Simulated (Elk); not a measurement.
## Density of states of P

Space group Imma (No. 74). a = 3.383 Å, b = 5.030 Å, c = 3.718 Å, α = 90.00°, β = 90.00°, γ = 90.00°
```csv
atom,site,symmetry,x,y,z
P,4e,mm2,0.5000,0.2500,0.5533
```

The runs use the primitive cell with vectors (-1.692, 2.515, 1.859), (1.692, -2.515, 1.859), (1.692, 2.515, -1.859) Å, to which the k mesh refers.

Structure from Materials Project entry mp-7245 (possibly hypothetical), not relaxed further.

Theory: DFT, PBE, all-electron APW+lo, Dirac cores, scalar-relativistic bands in Elk 11.2.3 with local patches.

Settings: a Γ-centred 11×11×11 k mesh, Fermi–Dirac smearing of 0.0816 eV, R·Kmax = 8 on the mean sphere radius, lmax = 10, no spin polarisation; Elk's stock basis has no local orbital for empty d or f shells, so empty levels can lie too high; no run of a second program bears this one out, and levels, gaps and moments can depend on Elk's basis and start.

Which of the resolved shells contributes most within 0.3 eV of the Fermi level?

P p, with 35 % of all states there; P s follows with 9 %.

Tabulate the density of states.

States per eV and cell, averaged over 0.4 eV, from -9.8 to 5.9 eV, with energies (bin centres) from the Fermi level; empty bins are left out. The partial columns, the largest 3 alone, are parts inside the muffin-tin spheres by angular momentum, or the part between the spheres (interstitial), summed over atoms of an element.
```
E (eV)  total  interstitial   P p   P s
  -9.7   0.57          0.25  0.06  0.25
  -9.3   0.44          0.19  0.05  0.19
  -8.9   0.36          0.15  0.05  0.16
  -8.5   0.30          0.13  0.04  0.13
  -8.1   0.29          0.12  0.05  0.11
  -7.7   0.40          0.21  0.10  0.09
  -7.4   0.71          0.40  0.22  0.08
  -7.0   0.73          0.41  0.24  0.08
  -6.6   0.71          0.39  0.24  0.07
  -6.2   0.75          0.42  0.27  0.06
  -5.8   0.87          0.47  0.32  0.05
  -5.4   1.06          0.57  0.41  0.05
  -5.0   1.11          0.59  0.44  0.05
  -4.7   1.10          0.58  0.45  0.05
  -4.3   1.07          0.55  0.45  0.04
  -3.9   1.07          0.54  0.45  0.05
  -3.5   1.03          0.51  0.44  0.05
  -3.1   0.96          0.47  0.41  0.06
  -2.7   0.91          0.44  0.37  0.06
  -2.3   0.75          0.36  0.29  0.07
  -2.0   0.69          0.33  0.27  0.07
  -1.6   0.84          0.40  0.32  0.08
  -1.2   0.77          0.36  0.30  0.08
  -0.8   0.47          0.21  0.18  0.06
  -0.4   0.17          0.07  0.06  0.02
   0.0   0.07          0.03  0.03  0.01
   0.4   0.34          0.18  0.11  0.03
   0.7   0.86          0.46  0.28  0.07
   1.1   1.33          0.70  0.41  0.11
   1.5   1.73          0.92  0.54  0.13
   1.9   1.55          0.81  0.50  0.12
   2.3   1.13          0.56  0.39  0.10
   2.7   0.84          0.40  0.31  0.08
   3.1   0.90          0.43  0.34  0.07
   3.4   1.11          0.55  0.41  0.06
   3.8   1.25          0.64  0.45  0.05
   4.2   1.05          0.54  0.38  0.04
   4.6   0.81          0.40  0.30  0.03
   5.0   0.89          0.47  0.30  0.03
   5.4   0.97          0.51  0.33  0.03
   5.8   1.07          0.56  0.37  0.04
```

The Elk run behind this (2 atoms in its input) took 2.8 min on one thread (processor not recorded).
